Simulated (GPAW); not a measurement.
Runs of GPAW 26.7.0 on CoO. Symmetry: Fm-3m, No. 225, cubic system. Conventional cell: a = 4.263 Å, b = 4.263 Å, c = 4.263 Å, α = 90.00°, β = 90.00°, γ = 90.00°. Co (site symmetry m-3m) is surrounded by 6 O at 2.13 Å. Around O (site symmetry m-3m) lie 6 Co at 2.13 Å. 

```csv
task,level,potentials or basis,cell,smearing,eigensolver,optimizer,fmax,max steps,convergence,gap on the mesh (eV),pressure (GPa),moment (μB)
single point,PBE,"GPAW PAW data sets (gpaw-data 1.2.1), pw",as given,gaussian 0.017 eV,-,-,-,-,-,none,-1.0,2.99
single point,PBE,"GPAW PAW data sets (gpaw-data 1.2.1), pw",as given,gaussian 0.014 eV,-,-,-,-,-,none,-1.0,2.99
single point,PBE,"GPAW PAW data sets (gpaw-data 1.2.1), pw",as given,gaussian 0.015 eV,-,-,-,-,-,none,-1.0,2.99
single point,PBE,"GPAW PAW data sets (gpaw-data 1.2.1), pw",as given,gaussian 0.019 eV,-,-,-,-,-,none,(a),2.99
relaxation of cell and atoms,BLYP,"PAW data sets generated in the run's folder for this functional, pw",relaxed,fermi-dirac 0.05 eV,davidson,BFGS,0.05 eV/Å,60,density=1e-05 forces=0.0001,none,0.1,2.89
```

Alike in all rows: spin collinear, ferromagnetic start; k mesh 11 × 11 × 11; cutoff (eV) 800.

**Question.** Estimate the missing entries.

**Answer.** (a) -1.1.

Caveats: a cell with one magnetic atom can't hold antiferromagnetic order, which such compounds often take; semilocal functionals often make such compounds metallic where correlation or magnetic order opens a gap, which also shifts bond lengths; each step starts from the last one's moments, so a moment once lost doesn't come back (some runs); the real-space grid changes only in steps as the cell moves (some runs).

A gap of «none» marks a metal or a gap under the smearing width.

Wall times with 2 atoms in the input: PBE single point (4 runs), 32 to 34 s each; BLYP cell relaxation, 76 s. They ran on one thread of Arm Neoverse V2. Each time covers all that its run computed. The hosts were shared, so the times are rough.
